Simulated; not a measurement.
How the vibrations of Rh change with volume

Level of theory: DFT PBEsol, scalar-relativistic, plane waves, PAW. Plane waves to 420 eV; Γ-centred k mesh 20×20×20; Fermi-Dirac smearing of 0.15 eV. No spin polarisation. Phonons by linear response, acoustic sum rule imposed.

The cell, relaxed at this level:
```
Rh
1.0
     0.00000    1.89209    1.89209
     1.89209    0.00000    1.89209
     1.89209    1.89209    0.00000
Rh
1
Cartesian
  0.0000 0.0000 0.0000
```

In a metal, frequencies depend on the k mesh and the smearing, soft modes most.

Cells at 0.98 and 1.02 times the equilibrium volume were relaxed in shape and atoms as far as symmetry leaves them free; γ = −d ln ν / d ln V, modes matched by rank. Linear response on a 2×2×2 q mesh; q in fractions of the reciprocal vectors.

Task: Give the frequencies (cm⁻¹) at the three volumes and the mode Grüneisen parameters.

Result:
```json
{"q": "0.00 0.00 -0.50", "0.98 V": "144", "V": "139", "1.02 V": "133", "γ": "1.95", "degeneracy": "2"}
{"q": "0.00 0.00 -0.50", "0.98 V": "260", "V": "246", "1.02 V": "232", "γ": "2.81", "degeneracy": "1"}
{"q": "0.00 -0.50 -0.50", "0.98 V": "194", "V": "186", "1.02 V": "177", "γ": "2.30", "degeneracy": "2"}
{"q": "0.00 -0.50 -0.50", "0.98 V": "246", "V": "232", "1.02 V": "219", "γ": "2.90", "degeneracy": "1"}
```

Task: What pressures hold the two strained cells, and what bulk modulus follows?

Result: 6.16 GPa at 0.98 V and -5.45 GPa at 1.02 V, so B = −dP/d ln V ≈ 290 GPa.

Cost: 6 runs of about 4.6 core-minutes in all, on AMD EPYC 7R43 (Zen 3) (shared hosts).